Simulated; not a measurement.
## YAlGe at several levels of theory

One geometry, relaxed with PBE, and single points on it; plane waves with PAW potentials, scalar-relativistic unless the row names spin-orbit coupling. No spin polarisation. Meshes are on the primitive cell of 6 atoms. Gaps are the least over mesh and band path; pressure is positive in compression. Smearing is Gaussian, 0.10 eV.

Space group Cmcm (No. 63). a = 4.065 Å, b = 10.460 Å, c = 5.789 Å, α = 90.00°, β = 90.00°, γ = 90.00°
```tsv
atom	site	symmetry	x	y	z
Y	4c	m2m	0.0000	0.3101	0.2500
Al	4a	2/m..	0.0000	0.0000	0.0000
Ge	4c	m2m	0.5000	0.1053	0.2500
```

```json
{"level": "PBE", "cutoff (eV)": "420", "k mesh": "10×10×6", "gap (eV)": "0", "pressure (GPa)": "0.0", "rough cost with bands (core-min)": "1.6"}
{"level": "r2SCAN", "cutoff (eV)": "500", "k mesh": "10×10×6", "gap (eV)": "0", "pressure (GPa)": "-1.0", "rough cost with bands (core-min)": "2.4"}
{"level": "PBE with spin-orbit coupling", "cutoff (eV)": "420", "k mesh": "10×10×6", "gap (eV)": "0", "pressure (GPa)": "0.0", "rough cost with bands (core-min)": "3"}
{"level": "PBEsol", "cutoff (eV)": "420", "k mesh": "10×10×6", "gap (eV)": "0", "pressure (GPa)": "-2.8", "rough cost with bands (core-min)": "1.8"}
```